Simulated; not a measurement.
# 128-atom supercell of zincblende SiC

Wanted: energy, pressure and frontier levels of the defect-free cell (PBEsol, HSE06 and r²SCAN).

Program: an electronic-structure code, PAW, plane waves. These are calculated values, not measurements.

### Step 1. The starting cell

128 atoms (64 Si, 64 C); a = 12.323 Å, b = 12.323 Å, c = 12.323 Å, α = 60.00°, β = 60.00°, γ = 60.00°.

Plan of the steps: (2) PBEsol single point at the Γ point alone, on 1 × data-centre GPU with 8 threads; (3) HSE06 single point at the Γ point alone, on 1 × data-centre GPU with 8 threads; (4) r²SCAN single point at the Γ point alone, on 1 × data-centre GPU with 8 threads.

### Step 2. PBEsol on the given atoms

The input, in.yaml:

```yaml
crystal:
  lattice:
    - [0.000000, 8.713706, 8.713706]
    - [8.713706, 0.000000, 8.713706]
    - [8.713706, 8.713706, 0.000000]
  atoms:
    - { symbol: Si, position: [0.000000, 0.000000, 0.000000] }
    - { symbol: Si, position: [0.500000, 0.000000, 0.000000] }
    - { symbol: Si, position: [0.000000, 0.500000, 0.000000] }
    - { symbol: Si, position: [0.000000, 0.000000, 0.500000] }
    - { symbol: Si, position: [0.250000, 0.250000, 0.250000] }
    - { symbol: Si, position: [0.500000, 0.500000, 0.000000] }
    - { symbol: Si, position: [0.500000, 0.000000, 0.500000] }
    - { symbol: Si, position: [0.750000, 0.250000, 0.250000] }
    - { symbol: Si, position: [0.000000, 0.500000, 0.500000] }
    - { symbol: Si, position: [0.250000, 0.750000, 0.250000] }
    - { symbol: Si, position: [0.250000, 0.250000, 0.750000] }
    - { symbol: Si, position: [0.500000, 0.500000, 0.500000] }
    - { symbol: Si, position: [0.750000, 0.750000, 0.250000] }
    - { symbol: Si, position: [0.750000, 0.250000, 0.750000] }
    - { symbol: Si, position: [0.250000, 0.750000, 0.750000] }
    - { symbol: Si, position: [0.750000, 0.750000, 0.750000] }
    - { symbol: Si, position: [0.000000, 0.000000, 0.250000] }
    - { symbol: Si, position: [0.250000, 0.250000, 0.000000] }
    - { symbol: Si, position: [0.500000, 0.000000, 0.250000] }
    - { symbol: Si, position: [0.750000, 0.250000, 0.000000] }
    - { symbol: Si, position: [0.000000, 0.500000, 0.250000] }
    - { symbol: Si, position: [0.250000, 0.750000, 0.000000] }
    - { symbol: Si, position: [0.000000, 0.000000, 0.750000] }
    - { symbol: Si, position: [0.250000, 0.250000, 0.500000] }
    - { symbol: Si, position: [0.500000, 0.500000, 0.250000] }
    - { symbol: Si, position: [0.750000, 0.750000, 0.000000] }
    - { symbol: Si, position: [0.500000, 0.000000, 0.750000] }
    - { symbol: Si, position: [0.750000, 0.250000, 0.500000] }
    - { symbol: Si, position: [0.000000, 0.500000, 0.750000] }
    - { symbol: Si, position: [0.250000, 0.750000, 0.500000] }
    - { symbol: Si, position: [0.500000, 0.500000, 0.750000] }
    - { symbol: Si, position: [0.750000, 0.750000, 0.500000] }
    - { symbol: Si, position: [0.000000, 0.250000, 0.000000] }
    - { symbol: Si, position: [0.250000, 0.000000, 0.250000] }
    - { symbol: Si, position: [0.500000, 0.250000, 0.000000] }
    - { symbol: Si, position: [0.750000, 0.000000, 0.250000] }
    - { symbol: Si, position: [0.000000, 0.750000, 0.000000] }
    - { symbol: Si, position: [0.000000, 0.250000, 0.500000] }
    - { symbol: Si, position: [0.250000, 0.500000, 0.250000] }
    - { symbol: Si, position: [0.500000, 0.750000, 0.000000] }
    - { symbol: Si, position: [0.250000, 0.000000, 0.750000] }
    - { symbol: Si, position: [0.500000, 0.250000, 0.500000] }
    - { symbol: Si, position: [0.750000, 0.500000, 0.250000] }
    - { symbol: Si, position: [0.750000, 0.000000, 0.750000] }
    - { symbol: Si, position: [0.000000, 0.750000, 0.500000] }
    - { symbol: Si, position: [0.250000, 0.500000, 0.750000] }
    - { symbol: Si, position: [0.500000, 0.750000, 0.500000] }
    - { symbol: Si, position: [0.750000, 0.500000, 0.750000] }
    - { symbol: Si, position: [0.250000, 0.000000, 0.000000] }
    - { symbol: Si, position: [0.750000, 0.000000, 0.000000] }
    - { symbol: Si, position: [0.000000, 0.250000, 0.250000] }
    - { symbol: Si, position: [0.250000, 0.500000, 0.000000] }
    - { symbol: Si, position: [0.250000, 0.000000, 0.500000] }
    - { symbol: Si, position: [0.500000, 0.250000, 0.250000] }
    - { symbol: Si, position: [0.750000, 0.500000, 0.000000] }
    - { symbol: Si, position: [0.750000, 0.000000, 0.500000] }
    - { symbol: Si, position: [0.000000, 0.750000, 0.250000] }
    - { symbol: Si, position: [0.000000, 0.250000, 0.750000] }
    - { symbol: Si, position: [0.250000, 0.500000, 0.500000] }
    - { symbol: Si, position: [0.500000, 0.750000, 0.250000] }
    - { symbol: Si, position: [0.500000, 0.250000, 0.750000] }
    - { symbol: Si, position: [0.750000, 0.500000, 0.500000] }
    - { symbol: Si, position: [0.000000, 0.750000, 0.750000] }
    - { symbol: Si, position: [0.500000, 0.750000, 0.750000] }
    - { symbol: C, position: [0.062500, 0.062500, 0.062500] }
    - { symbol: C, position: [0.562500, 0.062500, 0.062500] }
    - { symbol: C, position: [0.062500, 0.562500, 0.062500] }
    - { symbol: C, position: [0.062500, 0.062500, 0.562500] }
    - { symbol: C, position: [0.312500, 0.312500, 0.312500] }
    - { symbol: C, position: [0.562500, 0.562500, 0.062500] }
    - { symbol: C, position: [0.562500, 0.062500, 0.562500] }
    - { symbol: C, position: [0.812500, 0.312500, 0.312500] }
    - { symbol: C, position: [0.062500, 0.562500, 0.562500] }
    - { symbol: C, position: [0.312500, 0.812500, 0.312500] }
    - { symbol: C, position: [0.312500, 0.312500, 0.812500] }
    - { symbol: C, position: [0.562500, 0.562500, 0.562500] }
    - { symbol: C, position: [0.812500, 0.812500, 0.312500] }
    - { symbol: C, position: [0.812500, 0.312500, 0.812500] }
    - { symbol: C, position: [0.312500, 0.812500, 0.812500] }
    - { symbol: C, position: [0.812500, 0.812500, 0.812500] }
    - { symbol: C, position: [0.062500, 0.062500, 0.312500] }
    - { symbol: C, position: [0.312500, 0.312500, 0.062500] }
    - { symbol: C, position: [0.562500, 0.062500, 0.312500] }
    - { symbol: C, position: [0.812500, 0.312500, 0.062500] }
    - { symbol: C, position: [0.062500, 0.562500, 0.312500] }
    - { symbol: C, position: [0.312500, 0.812500, 0.062500] }
    - { symbol: C, position: [0.062500, 0.062500, 0.812500] }
    - { symbol: C, position: [0.312500, 0.312500, 0.562500] }
    - { symbol: C, position: [0.562500, 0.562500, 0.312500] }
    - { symbol: C, position: [0.812500, 0.812500, 0.062500] }
    - { symbol: C, position: [0.562500, 0.062500, 0.812500] }
    - { symbol: C, position: [0.812500, 0.312500, 0.562500] }
    - { symbol: C, position: [0.062500, 0.562500, 0.812500] }
    - { symbol: C, position: [0.312500, 0.812500, 0.562500] }
    - { symbol: C, position: [0.562500, 0.562500, 0.812500] }
    - { symbol: C, position: [0.812500, 0.812500, 0.562500] }
    - { symbol: C, position: [0.062500, 0.312500, 0.062500] }
    - { symbol: C, position: [0.312500, 0.062500, 0.312500] }
    - { symbol: C, position: [0.562500, 0.312500, 0.062500] }
    - { symbol: C, position: [0.812500, 0.062500, 0.312500] }
    - { symbol: C, position: [0.062500, 0.812500, 0.062500] }
    - { symbol: C, position: [0.062500, 0.312500, 0.562500] }
    - { symbol: C, position: [0.312500, 0.562500, 0.312500] }
    - { symbol: C, position: [0.562500, 0.812500, 0.062500] }
    - { symbol: C, position: [0.312500, 0.062500, 0.812500] }
    - { symbol: C, position: [0.562500, 0.312500, 0.562500] }
    - { symbol: C, position: [0.812500, 0.562500, 0.312500] }
    - { symbol: C, position: [0.812500, 0.062500, 0.812500] }
    - { symbol: C, position: [0.062500, 0.812500, 0.562500] }
    - { symbol: C, position: [0.312500, 0.562500, 0.812500] }
    - { symbol: C, position: [0.562500, 0.812500, 0.562500] }
    - { symbol: C, position: [0.812500, 0.562500, 0.812500] }
    - { symbol: C, position: [0.312500, 0.062500, 0.062500] }
    - { symbol: C, position: [0.812500, 0.062500, 0.062500] }
    - { symbol: C, position: [0.062500, 0.312500, 0.312500] }
    - { symbol: C, position: [0.312500, 0.562500, 0.062500] }
    - { symbol: C, position: [0.312500, 0.062500, 0.562500] }
    - { symbol: C, position: [0.562500, 0.312500, 0.312500] }
    - { symbol: C, position: [0.812500, 0.562500, 0.062500] }
    - { symbol: C, position: [0.812500, 0.062500, 0.562500] }
    - { symbol: C, position: [0.062500, 0.812500, 0.312500] }
    - { symbol: C, position: [0.062500, 0.312500, 0.812500] }
    - { symbol: C, position: [0.312500, 0.562500, 0.562500] }
    - { symbol: C, position: [0.562500, 0.812500, 0.312500] }
    - { symbol: C, position: [0.562500, 0.312500, 0.812500] }
    - { symbol: C, position: [0.812500, 0.562500, 0.562500] }
    - { symbol: C, position: [0.062500, 0.812500, 0.812500] }
    - { symbol: C, position: [0.562500, 0.812500, 0.812500] }
kpoints:
  mp_grid: { grid: [1, 1, 1] }
hamiltonian:
  xc: pbesol
scf:
  occupations: { method: fermi_dirac, width: 0.01 }
output:
  forces: true
  eigenvalues: true
  stress: true
  populations: true
  eigenstates: { kpoints: [[0, 0, 0]], e_range: [-6.0, 6.0], localisation: true }
```

### Step 3. HSE06 on the same atoms

in.yaml: that of step 2 with these lines changed.

```diff
@@ -137,3 +137,3 @@
 hamiltonian:
-  xc: pbesol
+  xc: hse06
 scf:
@@ -143,3 +143,2 @@
   eigenvalues: true
-  stress: true
   populations: true
```

### Step 4. r²SCAN single point

in.yaml: that of step 3 with these lines changed.

```diff
@@ -137,3 +137,3 @@
 hamiltonian:
-  xc: hse06
+  xc: r2scan
 scf:
```

Q: Predict the outcome of this session. Wanted: for each run, top filled to lowest empty; energy; pressure.

The runs gave:

```
 level         time  top filled to lowest empty (eV)  energy (eV/atom)  pressure (GPa)
PBEsol  4.2 s (GPU)                             1.19         -434.2876            0.41
 HSE06   42 s (GPU)                             2.23         -443.8377               -
r²SCAN  7.6 s (GPU)                             1.67         -445.6066               -
```

**In words.** At the same k points, PBEsol gives a spacing 1.04 eV smaller and r²SCAN gives a spacing 0.55 eV smaller than the 2.23 eV of HSE06. Against the measured gap of Si64C64, 2.4 eV (indirect; quoted in “Insight into the structural, elastic and electronic properties of a new orthorhombic 6O-SiC polytype”, 2020, pmc:7200658), the PBEsol 1.19 eV is off by -50.4 %. So large a miss can be the level of theory's own, or it may mean another phase, state or a wrong row. 2 values of this kind are on record in papers (2.39 to 2.4 eV); this one was drawn at random among those near their median. Other levels miss it by -7 % (HSE06), -30 % (r²SCAN). The calculated gaps hold no lattice vibrations or excitons. Exact exchange costs time: HSE06 ran about 10 times as long as PBEsol on the same kind of device. With one k point the spacing samples only the states that fold onto it, so it can exceed the gap over the zone.

**Sources of the measured values.**

“Insight into the structural, elastic and electronic properties of a new orthorhombic 6O-SiC polytype”, 2020, pmc:7200658 quotes, for a bulk crystal of Si64C64: band gap 2.4 eV (indirect).
